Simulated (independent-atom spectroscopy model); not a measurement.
Calculated for a thin film: kinematic factor at the mean atomic weight, Rutherford cross section in the laboratory frame with L'Ecuyer screening, area = atoms × cross section. Energy loss, isotope splitting and nuclear resonances are left out, resolution is ideal, and atoms about as light as the ion give no peak. Conditions: 2 MeV ⁷Li ions, scattering angle 165°.

Task: Which composition gives this spectrum?

| energy (keV) | relative intensity |
| --- | --- |
| 314 | 11.0 |
| 808 | 13.2 |
| 1366 | 32.5 |
| 1636 | 100.0 |

In this model the signal per atom, relative to the largest, is 0.0138 for the peak at 314, 0.0660 for the peak at 808, 0.325 for the peak at 1366, 1.00 for the peak at 1636.

A. Ba₂Ge₂PO₉
B. Ba₂Ge₂P₃O₈
C. BaGeP₂O₈
D. Ba₂Ge₂PO₁₀

Result: C. Assignments: 314 O, 808 P, 1366 Ge, 1636 Ba. Intensity over signal per atom gives O 11.0/0.0138 ≈ 800, P 13.2/0.0660 ≈ 200, Ge 32.5/0.325 ≈ 100, Ba 100.0/1.00 ≈ 100, in the ratio 8 : 2 : 1 : 1.
